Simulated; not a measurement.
**ZrO$_{2}$: moving Zr off its site**

ZrO$_{2}$, Fm-3m, a = 5.070 Å (as given, not relaxed at this level: 6.8 GPa). This isn't the usual stable structure of the compound. The program: PBE, PAW, 420 eV, Γ-centred 8×8×8 mesh on 3 atoms, Gaussian smearing 0.05 eV; no spin polarisation.

```
Zr O
1.0
     0.00000    2.53500    2.53500
     2.53500    0.00000    2.53500
     2.53500    2.53500    0.00000
Zr O
1 2
Cartesian
  0.0000 0.0000 0.0000
  1.2675 1.2675 1.2675
  3.8025 3.8025 3.8025
```

Atom 1 (Zr) moves by x along the unit vector (0.000, -0.707, -0.707), with its periodic images; all else is held. y is the free energy of the cell over the start, F the force along the path summed over the moved atoms. Symmetry makes y even in x.

| x (Å) | y (meV) | F (eV/Å) |
| --- | --- | --- |
| -0.3000 | ? | ? |
| -0.1500 | 67.5 | 0.98 |
| 0.0000 | 0.0 | 0.00 |
| 0.0375 | 3.9 | -0.21 |
| 0.0750 | 15.7 | -0.43 |
| 0.1125 | 36.5 | -0.68 |
| 0.1875 | 110.5 | -1.33 |
| 0.2250 | 167.7 | -1.73 |
| 0.2625 | 241.4 | -2.21 |

Q: Fit y = c2 x² + c4 x⁴ to the energies of the other rows, give the force constant, and predict energy and force of the missing row.

A: Least squares on the rows shown. y = 2761.9 x² + 10787 x⁴. The force constant is 2 c2 = 5.52 eV/Å², for the cell as given, at 6.8 GPa (for all images moving together, not for a lone atom). The force −dy/dx at the missing row is 2.82 eV/Å (computed 2.76). At x = -0.3000 the fit asked for gives 335.9 meV. The run gave 334.3 meV, so the fit is 1.6 meV too high, a small miss on the scale of the series.

Cost: 9 runs of about 0.63 core-minutes in all, on Intel Xeon Processor @ 2.70GHz (shared hosts).